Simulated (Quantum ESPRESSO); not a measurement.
# HfS2 (P-3m1) in Quantum ESPRESSO: further runs

Aim: see how the results for HfS2 move with the level of theory and the settings. Levels: PBE, BLYP, vdW-DF-cx, PBEsol. Tasks: Wannier functions, phonons.

Everything below comes from runs of Quantum ESPRESSO 7.5. Logs are shortened: lines on timing, memory, paths and dates and some standing lists are left out, and cuts for length are marked.

**Measured values to compare with.**

“Stress-Tuned Optical Transitions in Layered 1T-MX2 (M= Hf, Zr, Sn; X= S, Se) Crystals”, 2022, arxiv:2210.12074 quotes, for a bulk crystal of HfS2: band gap 1.96 eV (indirect).

The results are compared with them further down.

## 1. Starting point

The structure is trigonal, space group P-3m1 (No. 164). The conventional cell has a = 3.640 Å, b = 3.640 Å, c = 6.056 Å, α = 90.00°, β = 90.00°, γ = 120.00°. Hf (site symmetry -3m) has 6 S at 2.54 Å as nearest neighbours. S (site symmetry 3m) has 3 Hf at 2.54 Å as nearest neighbours.

The cell is a database's computed one.

## 2. Wannier functions, PBE, spin-orbit coupling, no magnetisation

Contents of pw.in:

```
&CONTROL
  calculation = 'scf'
  prefix = 'pwscf'
  outdir = './tmp'
  pseudo_dir = './pseudo'
  tprnfor = .true.
  tstress = .true.
  disk_io = 'low'
/
&SYSTEM
  ibrav = 0
  nat = 3
  ntyp = 2
  ecutwfc = 58
  nbnd = 38
  occupations = 'smearing'
  smearing = 'fd'
  degauss = 0.00367493
  noncolin = .true.
  lspinorb = .true.
/
&ELECTRONS
  conv_thr = 6d-10
  electron_maxstep = 120
  mixing_beta = 0.5
/
ATOMIC_SPECIES
Hf   178.4900 Hf.upf
S     32.0600 S.upf
CELL_PARAMETERS angstrom
   3.6396641800    0.0000000000    0.0000000000
  -1.8198320900    3.1520416411    0.0000000000
   0.0000000000    0.0000000000    6.0555624700
ATOMIC_POSITIONS crystal
Hf     0.0000000000    0.0000000000    0.0000000000
S      0.3333333333    0.6666666667    0.2360479500
S      0.6666666667    0.3333333333    0.7639520500
K_POINTS automatic
6 6 4 0 0 0
```

Contents of nscf.in:

```
&CONTROL
  calculation = 'nscf'
  prefix = 'pwscf'
  outdir = './tmp'
  pseudo_dir = './pseudo'
  disk_io = 'low'
/
&SYSTEM
  ibrav = 0
  nat = 3
  ntyp = 2
  ecutwfc = 58
  nbnd = 28
  occupations = 'smearing'
  smearing = 'fd'
  degauss = 0.00367493
  noncolin = .true.
  lspinorb = .true.
  nosym = .true.
  noinv = .true.
/
&ELECTRONS
  conv_thr = 1d-09
  electron_maxstep = 120
  mixing_beta = 0.5
  diago_full_acc = .true.
/
ATOMIC_SPECIES
Hf   178.4900 Hf.upf
S     32.0600 S.upf
CELL_PARAMETERS angstrom
   3.6396641800    0.0000000000    0.0000000000
  -1.8198320900    3.1520416411    0.0000000000
   0.0000000000    0.0000000000    6.0555624700
ATOMIC_POSITIONS crystal
Hf     0.0000000000    0.0000000000    0.0000000000
S      0.3333333333    0.6666666667    0.2360479500
S      0.6666666667    0.3333333333    0.7639520500
K_POINTS crystal
75
  0.00000000   0.00000000   0.00000000 1.33333333e-02
  0.00000000   0.00000000   0.33333333 1.33333333e-02
  0.00000000   0.00000000   0.66666667 1.33333333e-02
  0.00000000   0.20000000   0.00000000 1.33333333e-02
  0.00000000   0.20000000   0.33333333 1.33333333e-02
  0.00000000   0.20000000   0.66666667 1.33333333e-02
[... 67 lines left out ...]
  0.80000000   0.80000000   0.33333333 1.33333333e-02
  0.80000000   0.80000000   0.66666667 1.33333333e-02
```

Contents of pw2wan.in:

```
&INPUTPP
  prefix = 'pwscf'
  outdir = './tmp'
  seedname = 'w'
  write_mmn = .true.
  write_amn = .true.
  scdm_proj = .true.
  scdm_entanglement = 'isolated'
/
```

Contents of bands.in:

```
&CONTROL
  calculation = 'bands'
  prefix = 'pwscf'
  outdir = './tmp'
  pseudo_dir = './pseudo'
  disk_io = 'low'
/
&SYSTEM
  ibrav = 0
  nat = 3
  ntyp = 2
  ecutwfc = 58
  nbnd = 28
  occupations = 'smearing'
  smearing = 'fd'
  degauss = 0.00367493
  noncolin = .true.
  lspinorb = .true.
/
&ELECTRONS
  conv_thr = 1d-08
  electron_maxstep = 120
  mixing_beta = 0.5
  diago_full_acc = .true.
/
ATOMIC_SPECIES
Hf   178.4900 Hf.upf
S     32.0600 S.upf
CELL_PARAMETERS angstrom
   3.6396641800    0.0000000000    0.0000000000
  -1.8198320900    3.1520416411    0.0000000000
   0.0000000000    0.0000000000    6.0555624700
ATOMIC_POSITIONS crystal
Hf     0.0000000000    0.0000000000    0.0000000000
S      0.3333333333    0.6666666667    0.2360479500
S      0.6666666667    0.3333333333    0.7639520500
K_POINTS crystal
87
  0.00000000   0.00000000   0.00000000 1
  0.04166700   0.00000000   0.00000000 1
  0.08333300   0.00000000   0.00000000 1
  0.12500000   0.00000000   0.00000000 1
  0.16666700   0.00000000   0.00000000 1
  0.20833300   0.00000000   0.00000000 1
[... 79 lines left out ...]
  0.33333300   0.33333300   0.41666700 1
  0.33333300   0.33333300   0.50000000 1
```

Contents of w.win:

```
num_wann = 16
num_bands = 16
auto_projections = true
num_iter = 400
conv_tol = 1.0d-9
conv_window = 4
num_print_cycles = 40
fermi_energy = 7.3375
bands_plot = true
write_hr = true
mp_grid = 5 5 3
spinors = true
exclude_bands = 1-8,25-28
begin unit_cell_cart
ang
  3.6396641800   0.0000000000   0.0000000000
 -1.8198320900   3.1520416411   0.0000000000
  0.0000000000   0.0000000000   6.0555624700
end unit_cell_cart
begin atoms_frac
Hf   0.0000000000   0.0000000000   0.0000000000
S    0.3333333333   0.6666666667   0.2360479500
S    0.6666666667   0.3333333333   0.7639520500
end atoms_frac
begin kpoint_path
G   0.0000000000   0.0000000000   0.0000000000  M   0.5000000000   0.0000000000   0.0000000000
M   0.5000000000   0.0000000000   0.0000000000  K   0.3333333333   0.3333333333   0.0000000000
K   0.3333333333   0.3333333333   0.0000000000  G   0.0000000000   0.0000000000   0.0000000000
G   0.0000000000   0.0000000000   0.0000000000  A   0.0000000000   0.0000000000   0.5000000000
A   0.0000000000   0.0000000000   0.5000000000  L   0.5000000000   0.0000000000   0.5000000000
L   0.5000000000   0.0000000000   0.5000000000  H   0.3333333333   0.3333333333   0.5000000000
H   0.3333333333   0.3333333333   0.5000000000  A   0.0000000000   0.0000000000   0.5000000000
L   0.5000000000   0.0000000000   0.5000000000  M   0.5000000000   0.0000000000   0.0000000000
K   0.3333333333   0.3333333333   0.0000000000  H   0.3333333333   0.3333333333   0.5000000000
end kpoint_path
bands_num_points = 12
begin kpoints
  0.00000000   0.00000000   0.00000000
  0.00000000   0.00000000   0.33333333
  0.00000000   0.00000000   0.66666667
  0.00000000   0.20000000   0.00000000
  0.00000000   0.20000000   0.33333333
  0.00000000   0.20000000   0.66666667
[... 67 lines left out ...]
  0.80000000   0.80000000   0.33333333
  0.80000000   0.80000000   0.66666667
end kpoints
```

Potentials or basis: PseudoDojo 0.4 FR PBE standard.

Run with:

```console
> OMP_NUM_THREADS=1 pw.x -in pw.in > pw.out
> OMP_NUM_THREADS=1 pw.x -in nscf.in > nscf.out
> wannier90.x -pp w
> OMP_NUM_THREADS=1 pw2wannier90.x -in pw2wan.in > pw2wan.out
> wannier90.x w
> OMP_NUM_THREADS=1 pw.x -in bands.in > bands.out
```

pw.out:

```text
This program is part of the open-source Quantum ESPRESSO suite
     for quantum simulation of materials; please cite
[... 9 lines left out ...]
     --------------------
     sticks:   dense  smooth     PW     G-vecs:    dense   smooth      PW
     Sum         757     757    223                27991    27991    4477

     Using Slab Decomposition

     bravais-lattice index     =            0
     lattice parameter (alat)  =       6.8780  a.u.
     unit-cell volume          =     468.8181 (a.u.)^3
     number of atoms/cell      =            3
     number of atomic types    =            2
     number of electrons       =        24.00
     number of Kohn-Sham states=           38
     kinetic-energy cutoff     =      58.0000  Ry
     charge density cutoff     =     232.0000  Ry
     scf convergence threshold =      6.0E-10
     mixing beta               =       0.5000
     number of iterations used =            8  plain     mixing
     Exchange-correlation= PBE
                           (   1   4   3   4   0   0   0)
     Non magnetic calculation with spin-orbit

     celldm(1)=   6.877968  celldm(2)=   0.000000  celldm(3)=   0.000000
     celldm(4)=   0.000000  celldm(5)=   0.000000  celldm(6)=   0.000000

     crystal axes: (cart. coord. in units of alat)
               a(1) = (   1.000000   0.000000   0.000000 )
               a(2) = (  -0.500000   0.866025   0.000000 )
               a(3) = (   0.000000   0.000000   1.663770 )

     reciprocal axes: (cart. coord. in units 2 pi/alat)
               b(1) = (  1.000000  0.577350 -0.000000 )
               b(2) = (  0.000000  1.154701  0.000000 )
               b(3) = (  0.000000 -0.000000  0.601045 )

     PseudoPot. # 1 for Hf read from file:
     Hf.upf
     Pseudo is Norm-conserving + core correction, Zval = 12.0
     Generated using ONCVPSP code by D. R. Hamann
     Using radial grid of 1716 points, 14 beta functions with:
                l(1) =   0
                l(2) =   0
                l(3) =   1
                l(4) =   1
                l(5) =   1
                l(6) =   1
                l(7) =   2
                l(8) =   2
                l(9) =   2
               l(10) =   2
               l(11) =   3
               l(12) =   3
               l(13) =   3
               l(14) =   3

     PseudoPot. # 2 for S  read from file:
     S.upf
     Pseudo is Norm-conserving + core correction, Zval =  6.0
     Generated using ONCVPSP code by D. R. Hamann
     Using radial grid of 1146 points, 10 beta functions with:
                l(1) =   0
                l(2) =   0
                l(3) =   1
                l(4) =   1
                l(5) =   1
                l(6) =   1
                l(7) =   2
                l(8) =   2
                l(9) =   2
               l(10) =   2

     atomic species   valence    mass     pseudopotential
     Hf               12.00   178.49000     Hf( 1.00)
     S                 6.00    32.06000     S ( 1.00)

     12 Sym. Ops., with inversion, found

   Cartesian axes

     site n.     atom                  positions (alat units)
         1        Hf     tau(   1) = (   0.0000000   0.0000000   0.0000000  )
         2        S      tau(   2) = (  -0.0000000   0.5773503   0.3927294  )
         3        S      tau(   3) = (   0.5000000   0.2886751   1.2710402  )

     number of k points=    24  Fermi-Dirac smearing, width (Ry)=  0.0037
                       cart. coord. in units 2pi/alat
        k(    1) = (   0.0000000   0.0000000   0.0000000), wk =   0.0069444
        k(    2) = (   0.0000000   0.0000000   0.1502612), wk =   0.0138889
        k(    3) = (   0.0000000   0.0000000  -0.3005224), wk =   0.0069444
        k(    4) = (   0.0000000   0.1924501   0.0000000), wk =   0.0416667
        k(    5) = (   0.0000000   0.1924501   0.1502612), wk =   0.0416667
        k(    6) = (   0.0000000   0.1924501  -0.3005224), wk =   0.0416667
[... 16 lines left out ...]
        k(   23) = (   0.0000000   0.3849002  -0.1502612), wk =   0.0416667
        k(   24) = (  -0.1666667   0.4811252  -0.1502612), wk =   0.0833333

     Dense  grid:    27991 G-vectors     FFT dimensions: (  36,  36,  60)

     Initial potential from superposition of free atoms

     starting charge      23.9980, renormalised to      24.0000
     Starting wfcs are   36 randomized atomic wfcs +    2 random wfcs

     Self-consistent Calculation

     iteration #  1     ecut=    58.00 Ry     beta= 0.50
     Davidson diagonalization with overlap
     ethr =  1.00E-02,  avg # of iterations =  4.9

     Threshold (ethr) on eigenvalues was too large:
     Diagonalizing with lowered threshold

     Davidson diagonalization with overlap
     ethr =  8.82E-04,  avg # of iterations =  1.5

     total energy              =    -157.50940243 Ry
     estimated scf accuracy    <       0.20981054 Ry

     iteration #  2     ecut=    58.00 Ry     beta= 0.50
     Davidson diagonalization with overlap
     ethr =  8.74E-04,  avg # of iterations =  2.0
[... 57 lines left out ...]
     total energy              =    -157.56186113 Ry
     estimated scf accuracy    <          6.6E-10 Ry

     iteration # 11     ecut=    58.00 Ry     beta= 0.50
     Davidson diagonalization with overlap
     ethr =  2.77E-12,  avg # of iterations =  2.5

     End of self-consistent calculation

          k = 0.0000 0.0000 0.0000 (  3489 PWs)   bands (ev):

   -55.0907 -55.0907 -29.3767 -29.3767 -21.6799 -21.6799 -21.5822 -21.5822
    -6.2665  -6.2665  -4.6106  -4.6106   2.1865   2.1865   3.9538   3.9538
     3.9886   3.9886   6.5480   6.5480   6.7088   6.7088   6.7512   6.7512
     8.7300   8.7300   8.7741   8.7741   9.4988   9.4988  12.2519  12.2519
    12.2877  12.2877  12.3678  12.3678  12.5856  12.5856

          k = 0.0000 0.0000 0.1503 (  3508 PWs)   bands (ev):
[... 57 lines left out ...]
   -55.0860 -55.0860 -29.4023 -29.4023 -21.7392 -21.7392 -21.6521 -21.6521
    -5.2087  -5.2087  -4.8098  -4.8098   2.5615   2.5615   3.2283   3.2283
     4.2454   4.2454   4.5492   4.5492   5.6059   5.6059   5.8891   5.8891
     8.1231   8.1231  10.4087  10.4087  10.7427  10.7427  12.4529  12.4529
    12.5839  12.5839  13.4137  13.4137  14.0128  14.0128

          k = 0.0000-0.5774 0.0000 (  3498 PWs)   bands (ev):

   -55.0844 -55.0844 -29.4108 -29.4108 -21.7773 -21.7773 -21.6555 -21.6555
    -5.0358  -5.0358  -4.6015  -4.6015   1.9495   1.9495   3.8556   3.8556
     4.2769   4.2769   4.3479   4.3479   4.9597   4.9597   5.5098   5.5098
     8.0662   8.0662  10.6804  10.6804  10.9555  10.9555  13.0804  13.0804
    13.2684  13.2684  13.3623  13.3623  14.7423  14.7423

          k = 0.0000-0.5774 0.1503 (  3496 PWs)   bands (ev):

   -55.0844 -55.0844 -29.4108 -29.4108 -21.7773 -21.7773 -21.6555 -21.6555
    -5.0663  -5.0663  -4.5609  -4.5609   1.9056   1.9056   3.5746   3.5746
     4.2260   4.2260   4.4129   4.4129   5.3649   5.3649   5.6340   5.6340
     8.0126   8.0126  10.6879  10.6879  10.9590  10.9590  12.6454  12.6454
    12.9941  12.9941  13.7248  13.7248  14.1552  14.1552

          k = 0.0000-0.5774-0.3005 (  3500 PWs)   bands (ev):

   -55.0844 -55.0844 -29.4108 -29.4108 -21.7773 -21.7773 -21.6555 -21.6555
    -5.0926  -5.0926  -4.5244  -4.5244   1.8588   1.8588   3.4052   3.4052
     4.1765   4.1765   4.4545   4.4545   5.5920   5.5920   5.8812   5.8812
     7.9237   7.9237  10.6961  10.6961  10.9677  10.9677  12.5670  12.5670
    12.7934  12.7934  13.2092  13.2092  14.4015  14.4015

          k = 0.1667 0.2887 0.0000 (  3481 PWs)   bands (ev):

   -55.0868 -55.0868 -29.3980 -29.3980 -21.7148 -21.7148 -21.6557 -21.6557
    -5.4496  -5.4496  -4.7288  -4.7288   3.1260   3.1260   3.4596   3.4596
     3.7528   3.7528   4.3968   4.3968   5.1292   5.1292   6.2379   6.2379
     9.0178   9.0178   9.5602   9.5602  10.7720  10.7720  11.7382  11.7382
    12.9411  12.9411  15.0073  15.0073  15.0415  15.0415
[... 75 lines left out ...]
   -55.0860 -55.0860 -29.4023 -29.4023 -21.7392 -21.7392 -21.6521 -21.6521
    -5.2048  -5.2048  -4.8217  -4.8217   2.7356   2.7356   3.3648   3.3648
     4.2928   4.2928   4.3139   4.3139   5.4609   5.4609   5.6052   5.6052
     8.2174   8.2174  10.3836  10.3836  10.6428  10.6428  12.8129  12.8129
    13.0599  13.0599  13.4230  13.4230  14.8362  14.8362

          k =-0.1667 0.4811-0.1503 (  3492 PWs)   bands (ev):

   -55.0844 -55.0844 -29.4108 -29.4108 -21.7601 -21.7601 -21.6735 -21.6735
    -4.9225  -4.9225  -4.7263  -4.7263   2.4163   2.4163   3.3484   3.3484
     4.1636   4.1636   4.5089   4.5089   4.7601   4.7601   5.3511   5.3511
     8.9408   8.9408  10.1415  10.1415  10.8160  10.8160  12.2939  12.2939
    13.7085  13.7085  13.8950  13.8950  14.8455  14.8455

     the Fermi energy is     7.3337 ev

!    total energy              =    -157.56186113 Ry
     estimated scf accuracy    <          1.1E-11 Ry
     smearing contrib. (-TS)   =      -0.00000005 Ry
     internal energy E=F+TS    =    -157.56186108 Ry

     The total energy is F=E-TS. E is the sum of the following terms:
     one-electron contribution =     -60.20063883 Ry
     hartree contribution      =      37.09562818 Ry
     xc contribution           =     -41.34010994 Ry
     ewald contribution        =     -93.11674049 Ry

     convergence has been achieved in  11 iterations

     Forces acting on atoms (cartesian axes, Ry/au):

     atom    1 type  1   force =    -0.00000000    0.00000000    0.00000000
     atom    2 type  2   force =     0.00000000   -0.00000000    0.00730138
     atom    3 type  2   force =    -0.00000000    0.00000000   -0.00730138

     Total force =     0.010326     Total SCF correction =     0.000004

     Computing stress (Cartesian axis) and pressure

          total   stress  (Ry/bohr**3)                   (kbar)     P=       17.53
   0.00010288   0.00000000   0.00000000           15.13        0.00        0.00
   0.00000000   0.00010288   0.00000000            0.00       15.13        0.00
   0.00000000   0.00000000   0.00015176            0.00        0.00       22.32

=------------------------------------------------------------------------------=
   JOB DONE.
=------------------------------------------------------------------------------=
```

Run time: 15 min. Hardware: 1 thread of Arm Neoverse V1, shared host; peak memory 0.32 GiB.

What came out:

```
Free energy                   : -2143.7383 eV
Pressure                      : 1.8 GPa
Largest force                 : 0.188 eV/Å
Band gap on the k mesh        : 1.17 eV, indirect (least direct gap 1.98 eV)
Band gap along the path       : 1.17 eV, indirect (least direct gap 1.98 eV)
Total Wannier spread          : 26.03 Å² over 16 functions
RMS miss of the Wannier bands : 0.026 eV
```

Forces on the atoms (eV/Å):
```
Hf   0.000  0.000  0.000
S    0.000  0.000  0.188
S    0.000  0.000 -0.188
```

Stress tensor (GPa, compression positive):
```
1.51 0.00 0.00
0.00 1.51 0.00
0.00 0.00 2.23
```

Levels at the corners of the path, in eV from the valence-band top:
| point | band 22 | band 23 | band 24 | band 25 | band 26 | band 27 |
| --- | --- | --- | --- | --- | --- | --- |
| Γ | -0.04 | 0.00 | 0.00 | 1.98 | 1.98 | 2.02 |
| M | -1.79 | -1.24 | -1.24 | 1.32 | 1.32 | 3.93 |
| K | -2.04 | -1.63 | -1.63 | 2.61 | 2.61 | 3.61 |
| Γ | -0.04 | 0.00 | 0.00 | 1.98 | 1.98 | 2.02 |
| A | -0.23 | -0.09 | -0.09 | 1.97 | 1.97 | 1.99 |
| L | -1.16 | -0.87 | -0.87 | 1.17 | 1.17 | 3.94 |
| H | -1.79 | -1.78 | -1.78 | 2.76 | 2.76 | 3.34 |
| A | -0.23 | -0.09 | -0.09 | 1.97 | 1.97 | 1.99 |
| L | -1.16 | -0.87 | -0.87 | 1.17 | 1.17 | 3.94 |
| M | -1.79 | -1.24 | -1.24 | 1.32 | 1.32 | 3.93 |
| K | -2.04 | -1.63 | -1.63 | 2.61 | 2.61 | 3.61 |
| H | -1.79 | -1.78 | -1.78 | 2.76 | 2.76 | 3.34 |

Wannier functions:
| function | nearest atom | distance (Å) | spread (Å²) | on-site energy from the reference level (eV) |
| --- | --- | --- | --- | --- |
| 1 | 2 S | 0.68 | 1.64 | -5.37 |
| 2 | 3 S | 0.68 | 1.64 | -5.37 |
| 3 | 3 S | 0.68 | 1.64 | -5.37 |
| 4 | 2 S | 0.68 | 1.64 | -5.37 |
| 5 | 3 S | 0.68 | 1.64 | -5.37 |
| 6 | 2 S | 0.68 | 1.64 | -5.37 |
| 7 | 3 S | 0.33 | 1.59 | -5.34 |
| 8 | 2 S | 0.33 | 1.59 | -5.34 |
| 9 | 2 S | 0.68 | 1.64 | -5.37 |
| 10 | 3 S | 0.33 | 1.59 | -5.34 |
| 11 | 2 S | 0.68 | 1.64 | -5.37 |
| 12 | 3 S | 0.68 | 1.64 | -5.37 |
| 13 | 3 S | 0.68 | 1.64 | -5.37 |
| 14 | 2 S | 0.68 | 1.64 | -5.37 |
| 15 | 3 S | 0.68 | 1.64 | -5.37 |
| 16 | 2 S | 0.33 | 1.59 | -5.34 |

Parts of the spread (Å²): invariant 22.00, diagonal 0.035, off-diagonal 4.00, total 26.03. Against the direct bands the interpolation misses by 26 meV (root mean square) and 102 meV at most, for states up to 1 eV over the reference level.

Caveat: the Wannier minimisation didn't converge; this functional lacks dispersion, which binds the layers, so the pressure and a relaxed spacing across them are unreliable.

[end of part 1 of 5]
